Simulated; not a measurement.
# CuF2 (P4/mmm): equation of state

How stiff is CuF2 in PBEsol, and what volume does it want? The cell is scaled to several volumes.

All numbers are computed with an electronic-structure code; they aren't measurements. Logs are shortened: lines on timing, memory, paths and dates and some standing lists are left out, and cuts for length are marked.

## (1) The structure

The structure is tetragonal, space group P4/mmm (No. 123). The conventional cell has a = 3.747 Å, b = 3.747 Å, c = 3.607 Å, α = 90.00°, β = 90.00°, γ = 90.00°. Around Cu (site symmetry 4/mmm) lie 4 F at 1.87 Å. F (site symmetry mmm) is surrounded by 2 Cu at 1.87 Å.

The cell comes from a database or a generator and needn't be the stable form of this composition.

## (2) Equation of state, PBEsol

Potentials or basis: all-electron LAPW, scalar-relativistic.

No new run: the results of the series are fitted here.

What came out:

| Quantity | Value |
| --- | --- |
| Equilibrium volume | 16.17 Å³/atom |
| Bulk modulus at fixed shape and positions | 79 GPa |
| Pressure derivative of the bulk modulus | 4.8 |

Energy against volume, from the lowest point:
| volume (Å³/atom) | energy (meV/atom) |
| --- | --- |
| 15.869 | 1.36 |
| 16.207 | 0.00 |
| 16.545 | 2.05 |
| 16.882 | 7.12 |
| 17.220 | 14.87 |
| 17.558 | 25.00 |
| 17.895 | 37.23 |

Caveat: the cell was scaled at fixed shape and fractional positions, which overstates the stiffness of a crystal with free parameters, most of all of layers and chains; the run has no spin polarisation.

The PBEsol equation of state behind this (3 atoms in its input) took 87 s on 2 threads of AMD EPYC 7R43 (Zen 3). The host was shared, and the program was a development build.
